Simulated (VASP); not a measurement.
BaO2:

```
Ba O
1.0
    -1.90080    1.90080    3.38930
     1.90080   -1.90080    3.38930
     1.90080    1.90080   -3.38930
Ba O
1 2
Direct
  0.00000 0.00000 0.00000
  0.60930 0.60930 0.00000
  0.39070 0.39070 0.00000
```

| Item | Value |
| --- | --- |
| Program | VASP 6.6.1 |
| Task | relaxation of cell and atoms |
| Functional | optB86b-vdW |
| Potentials or basis | VASP PAW PBE potentials, release 64 (Ba_sv, O) |
| Cutoff | 600 eV |
| k mesh | 10 × 10 × 10 |
| Occupations | fermi-dirac, width 0.05 eV |
| Spin | no spin polarisation |

At the start: pressure 2.8 GPa; volume 16.33 Å³/atom.

How do energy, volume and symmetry change on relaxing?

Over 10 steps the energy falls by 5.0 meV/atom and the volume is 16.80 Å³/atom (+2.9 %); space group I4/mmm (No. 139, to 0.05 Å).

Step by step:
```
step  energy change (eV)  largest force (eV/Å)  pressure (GPa)  volume (Å³)
   1              0.0000                0.4221            2.80        48.98
   2              0.0131                1.0004           -2.07        51.03
   3             -0.0118                0.2192            0.69        49.79
   4             -0.0147                0.0267           -0.13        50.47
   5             -0.0147                0.0303           -0.12        50.45
   6             -0.0149                0.0110            0.03        50.40
   7             -0.0150                0.0315            0.10        50.37
   8             -0.0150                0.0453           -0.03        50.40
   9             -0.0150                0.0050            0.04        50.38
  10             -0.0150                0.0019            0.01        50.41
```

Final structure:
```xyz
3
Lattice="-1.9121 1.9121 3.4471 1.9121 -1.9121 3.4471 1.9121 1.9121 -3.4471" Properties=species:S:1:pos:R:3 pbc="T T T"
Ba    0.0000    0.0000    0.0000
O     0.0000    0.0000    4.1999
O     0.0000    0.0000    2.6943
```

Caveat: the PAW data sets were made with another functional, which shifts forces and pressure a little.

Time and hardware: the optB86b-vdW cell relaxation behind this (3 atoms in its input) needed 9.6 min of wall time on one MPI rank of Intel Xeon 6975P-C (Granite Rapids). The command was `mpirun -np 1 vasp_std > vasp.out`. The host was shared with other jobs, which can slow a run.
